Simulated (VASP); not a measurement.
GaIr:

```xyz
2
Lattice="3.0040 0.0000 0.0000 0.0000 3.0040 0.0000 0.0000 0.0000 3.0040" Properties=species:S:1:pos:R:3 pbc="T T T"
Ga    0.0000    0.0000    0.0000
Ir    1.5020    1.5020    1.5020
```

* Program: VASP 6.6.1
* Task: relaxation of cell and atoms
* Functional: PBE
* Potentials or basis: VASP PAW PBE potentials, release 64 (Ga_d, Ir)
* Cutoff: 520 eV
* k mesh: 14 × 14 × 14
* Occupations: gaussian, width 0.1 eV
* Spin: no spin polarisation

At the start: pressure 13.5 GPa; volume 13.55 Å³/atom.

Problem. Where does the relaxation end?

Solution. Over 4 steps the energy falls by 30.1 meV/atom and the volume is 14.31 Å³/atom (+5.6 %); space group Pm-3m (No. 221, to 0.05 Å).

Step by step:
```tsv
step	energy change (eV)	largest force (eV/Å)	pressure (GPa)	volume (Å³)
1	0.0000	0.0000	13.52	27.11
2	0.1403	0.0000	-17.81	31.85
3	-0.0601	0.0000	-0.44	28.67
4	-0.0602	0.0000	0.00	28.62
```

Final structure:
```cif
data_structure
_symmetry_space_group_name_H-M 'P 1'
_symmetry_Int_Tables_number 1
_cell_length_a 3.0587
_cell_length_b 3.0587
_cell_length_c 3.0587
_cell_angle_alpha 90.000
_cell_angle_beta 90.000
_cell_angle_gamma 90.000
_cell_volume 28.62
loop_
_atom_site_label
_atom_site_type_symbol
_atom_site_fract_x
_atom_site_fract_y
_atom_site_fract_z
_atom_site_occupancy
Ga1 Ga 0.00000 0.00000 0.00000 1
Ir1 Ir 0.50000 0.50000 0.50000 1
```

Time and hardware: the PBE cell relaxation behind this (2 atoms in its input) needed 49 s (wall time) on one MPI rank of Intel Xeon Platinum 8488C (Sapphire Rapids). Command: `mpirun -np 1 vasp_std > vasp.out`. The host was shared with other jobs, which can slow a run.
